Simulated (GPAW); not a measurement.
# BaFeO3 (Pm-3m) in GPAW: a series of runs, part 2 of 2

GPAW 26.7.0. The steps go on from the part before.

## 3. Band structure, PBEsol+U, collinear spin, ferromagnetic start

Input file run.py:

```python
from ase import Atoms
from ase.dft.bandgap import bandgap
from ase.io import write
from ase.units import GPa
from gpaw import GPAW, PW, setup_paths

setup_paths.insert(0, '.')

atoms = Atoms(['Ba', 'Fe', 'O', 'O', 'O'],
              cell=[[4.02, 0.0, 0.0],
                    [0.0, 4.02, 0.0],
                    [0.0, 0.0, 4.02]],
              scaled_positions=[[0.0, 0.0, 0.0],
                                [0.5, 0.5, 0.5],
                                [0.5, 0.0, 0.5],
                                [0.0, 0.5, 0.5],
                                [0.5, 0.5, 0.0]],
              pbc=True)
atoms.set_initial_magnetic_moments([0.0, 3.0, 0.0, 0.0, 0.0])

calc = GPAW(mode=PW(800),
            xc='PBEsol',
            kpts={'size': (6, 6, 6), 'gamma': True},
            occupations={'name': 'fermi-dirac', 'width': 0.05},
            setups={'Fe': ':d,1.0'},
            nbands=33,
            convergence={'density': 1e-05, 'energy': 1e-05},
            maxiter=150,
            txt='gpaw.txt')
atoms.calc = calc
energy = atoms.get_potential_energy()
forces = atoms.get_forces()
stress = atoms.get_stress()
calc.write('gs.gpw')
write('result.traj', atoms)
print(f'Energy: {energy:.6f} eV')
print('Forces (eV/A):')
print(forces.round(4))
print('Stress (GPa):', (stress / GPa).round(3))
print('Moments:', calc.get_magnetic_moments().round(3))
print('Fermi level:', round(calc.get_fermi_level(), 4), 'eV')
print(f'Gap: {bandgap(calc)[0]:.4f} eV, direct: {bandgap(calc, direct=True)[0]:.4f} eV')

path = atoms.cell.bandpath('GXMGRX,MR', npoints=60, eps=1e-4)
bs_calc = calc.fixed_density(kpts=path, symmetry='off', nbands=49,
                             convergence={'bands': 'CBM+6.0', 'eigenstates': 1e-6}, txt='bands.txt')
bs = bs_calc.band_structure()
bs.write('bs.json')
print(f'Gap on the path: {bandgap(bs_calc)[0]:.4f} eV')
```

Potentials or basis: PAW data sets generated in the run's folder for this functional, pw.

On the command line:

```console
gpaw-setup -f PBEsol Ba Fe O
OMP_NUM_THREADS=1 python run.py
```

The run converged. Its results:

```yaml
Free_energy: -37.2206 eV
Pressure: -9.0 GPa
Band_gap_along_the_path: none (metal or under the smearing width)
Net_moment: 4.05 μB per cell
Site_moments: Ba +0.01; Fe +3.40; O +0.11 μB
```

Levels at the corners of the path, in eV from the Fermi level:
Spin up:
```
point  band 17  band 18  band 19  band 20  band 21  band 22  band 23
    Γ    -1.42    -1.42    -0.55    -0.55    -0.55     4.92     4.92
    X    -1.23    -1.23    -0.77    -0.77    -0.28     6.84     7.39
    M    -1.32    -1.26    -1.26    -0.48     1.90     7.62     7.95
    Γ    -1.42    -1.42    -0.55    -0.55    -0.55     4.92     4.92
    R    -0.41    -0.41    -0.41     1.91     1.91     6.41     6.41
    X    -1.23    -1.23    -0.77    -0.77    -0.28     6.84     7.39
    M    -1.32    -1.26    -1.26    -0.48     1.90     7.62     7.95
    R    -0.41    -0.41    -0.41     1.91     1.91     6.41     6.41
```
Spin down:
| point | band 13 | band 14 | band 15 | band 16 | band 17 | band 18 | band 19 | band 20 |
| --- | --- | --- | --- | --- | --- | --- | --- | --- |
| Γ | -1.05 | -0.25 | -0.25 | -0.25 | 0.12 | 0.12 | 0.12 | 0.93 |
| X | -1.93 | -1.86 | -0.97 | -0.97 | 0.17 | 0.94 | 1.50 | 1.50 |
| M | -2.68 | -0.90 | -0.90 | -0.08 | 1.42 | 1.42 | 1.56 | 1.58 |
| Γ | -1.05 | -0.25 | -0.25 | -0.25 | 0.12 | 0.12 | 0.12 | 0.93 |
| R | -2.46 | 0.00 | 0.00 | 0.00 | 1.86 | 1.86 | 1.86 | 4.21 |
| X | -1.93 | -1.86 | -0.97 | -0.97 | 0.17 | 0.94 | 1.50 | 1.50 |
| M | -2.68 | -0.90 | -0.90 | -0.08 | 1.42 | 1.42 | 1.56 | 1.58 |
| R | -2.46 | 0.00 | 0.00 | 0.00 | 1.86 | 1.86 | 1.86 | 4.21 |

Caveat: spin-orbit coupling is left out, which moves the levels of the heavy elements; a cell with one magnetic atom can't hold antiferromagnetic order, which such compounds often take.

## 4. Band structure, PBEsol+U, collinear spin, ferromagnetic start

run.py: that of step 3 with these lines changed.

```diff
@@ -24,3 +24,3 @@
             occupations={'name': 'fermi-dirac', 'width': 0.05},
-            setups={'Fe': ':d,1.0'},
+            setups={'Fe': ':d,2.0'},
             nbands=33,
```

On the command line:

```console
gpaw-setup -f PBEsol Ba Fe O
OMP_NUM_THREADS=1 python run.py
```

Results (log left out):

* Free energy: -36.7762 eV
* Pressure: -8.1 GPa
* Band gap along the path: none (metal or under the smearing width)
* Net moment: 4.08 μB per cell
* Site moments: Ba +0.01; Fe +3.57; O +0.09 μB

Levels at the corners of the path, in eV from the Fermi level:
Spin up:
```
point  band 17  band 18  band 19  band 20  band 21  band 22  band 23
    Γ    -1.33    -1.33    -0.46    -0.46    -0.46     4.99     4.99
    X    -1.15    -1.15    -0.81    -0.81    -0.59     6.91     7.46
    M    -1.42    -1.17    -1.17    -0.38     1.68     7.68     8.02
    Γ    -1.33    -1.33    -0.46    -0.46    -0.46     4.99     4.99
    R    -0.31    -0.31    -0.31     1.69     1.69     6.45     6.45
    X    -1.15    -1.15    -0.81    -0.81    -0.59     6.91     7.46
    M    -1.42    -1.17    -1.17    -0.38     1.68     7.68     8.02
    R    -0.31    -0.31    -0.31     1.69     1.69     6.45     6.45
```
Spin down:
| point | band 12 | band 13 | band 14 | band 15 | band 16 | band 17 | band 18 | band 19 | band 20 | band 21 |
| --- | --- | --- | --- | --- | --- | --- | --- | --- | --- | --- |
| Γ | -1.02 | -1.02 | -0.23 | -0.23 | -0.23 | 0.42 | 0.42 | 0.42 | 1.18 | 1.18 |
| X | -1.83 | -1.83 | -1.83 | -0.95 | -0.95 | 0.49 | 1.18 | 1.75 | 1.75 | 2.69 |
| M | -2.60 | -2.60 | -0.87 | -0.87 | -0.05 | 1.69 | 1.69 | 1.78 | 1.87 | 4.38 |
| Γ | -1.02 | -1.02 | -0.23 | -0.23 | -0.23 | 0.42 | 0.42 | 0.42 | 1.18 | 1.18 |
| R | -2.36 | -2.36 | 0.03 | 0.03 | 0.03 | 2.13 | 2.13 | 2.13 | 4.38 | 4.38 |
| X | -1.83 | -1.83 | -1.83 | -0.95 | -0.95 | 0.49 | 1.18 | 1.75 | 1.75 | 2.69 |
| M | -2.60 | -2.60 | -0.87 | -0.87 | -0.05 | 1.69 | 1.69 | 1.78 | 1.87 | 4.38 |
| R | -2.36 | -2.36 | 0.03 | 0.03 | 0.03 | 2.13 | 2.13 | 2.13 | 4.38 | 4.38 |

Caveat: spin-orbit coupling is left out, which moves the levels of the heavy elements; a cell with one magnetic atom can't hold antiferromagnetic order, which such compounds often take. The state reached can hang on the start; a lower one may exist.

## 5. Band structure, PBEsol+U, collinear spin, ferromagnetic start

run.py: that of step 4 with these lines changed.

```diff
@@ -24,3 +24,3 @@
             occupations={'name': 'fermi-dirac', 'width': 0.05},
-            setups={'Fe': ':d,2.0'},
+            setups={'Fe': ':d,3.0'},
             nbands=33,
```

On the command line:

```console
gpaw-setup -f PBEsol Ba Fe O
OMP_NUM_THREADS=1 python run.py
```

Results (log left out):

| Property | Result |
| --- | --- |
| Free energy | -36.4000 eV |
| Pressure | -6.8 GPa |
| Band gap along the path | none (metal or under the smearing width) |
| Net moment | 4.14 μB per cell |
| Site moments | Ba +0.01; Fe +3.74; O +0.07 μB |

Levels at the corners of the path, in eV from the Fermi level:
Spin up:
```csv
point,band 18,band 19,band 20,band 21,band 22,band 23
Γ,-1.23,-0.35,-0.35,-0.35,5.07,5.07
X,-1.05,-0.84,-0.79,-0.79,7.01,7.54
M,-1.07,-1.07,-0.27,1.50,7.76,8.11
Γ,-1.23,-0.35,-0.35,-0.35,5.07,5.07
R,-0.20,-0.20,1.51,1.51,6.52,6.52
X,-1.05,-0.84,-0.79,-0.79,7.01,7.54
M,-1.07,-1.07,-0.27,1.50,7.76,8.11
R,-0.20,-0.20,1.51,1.51,6.52,6.52
```
Spin down:
```
point  band 12  band 13  band 14  band 15  band 16  band 17  band 18  band 19  band 20  band 21
    Γ    -0.97    -0.97    -0.18    -0.18    -0.18     0.82     0.82     0.82     1.50     1.50
    X    -1.77    -1.70    -1.70    -0.90    -0.90     0.88     1.51     2.09     2.09     2.96
    M    -2.48    -2.48    -0.81    -0.81     0.01     2.05     2.05     2.08     2.25     4.62
    Γ    -0.97    -0.97    -0.18    -0.18    -0.18     0.82     0.82     0.82     1.50     1.50
    R    -2.23    -2.23     0.09     0.09     0.09     2.49     2.49     2.49     4.63     4.63
    X    -1.77    -1.70    -1.70    -0.90    -0.90     0.88     1.51     2.09     2.09     2.96
    M    -2.48    -2.48    -0.81    -0.81     0.01     2.05     2.05     2.08     2.25     4.62
    R    -2.23    -2.23     0.09     0.09     0.09     2.49     2.49     2.49     4.63     4.63
```

Caveat: spin-orbit coupling is left out, which moves the levels of the heavy elements; a cell with one magnetic atom can't hold antiferromagnetic order, which such compounds often take. The state reached can hang on the start; a lower one may exist.

## 6. Overview

| level | U | pressure (GPa) | moment (μB) |
| --- | --- | --- | --- |
| PBEsol | - | -10.5 | 3.84 |
| PBEsol+U | Fe d U = 1 eV | -9.0 | 4.05 |
| PBEsol+U | Fe d U = 2 eV | -8.1 | 4.08 |
| PBEsol+U | Fe d U = 3 eV | -6.8 | 4.14 |

Alike in all rows: task band structure; potentials or basis PAW data sets generated in the run's folder for this functional, pw; spin collinear, ferromagnetic start; cell as given; k mesh 6 × 6 × 6; cutoff (eV) 800; smearing fermi-dirac 0.05 eV.

The pressure there spans -10.5 GPa (PBEsol) to -6.8 GPa (PBEsol+U); a positive pressure means that this level wants a larger cell, a negative one a smaller.

Caveats: spin-orbit coupling is left out, which moves the levels of the heavy elements; a cell with one magnetic atom can't hold antiferromagnetic order, which such compounds often take; semilocal functionals often make such compounds metallic where correlation or magnetic order opens a gap, which also shifts bond lengths (some runs).

Total energies depend on the potentials used, so only differences within one code and one set of settings carry meaning.
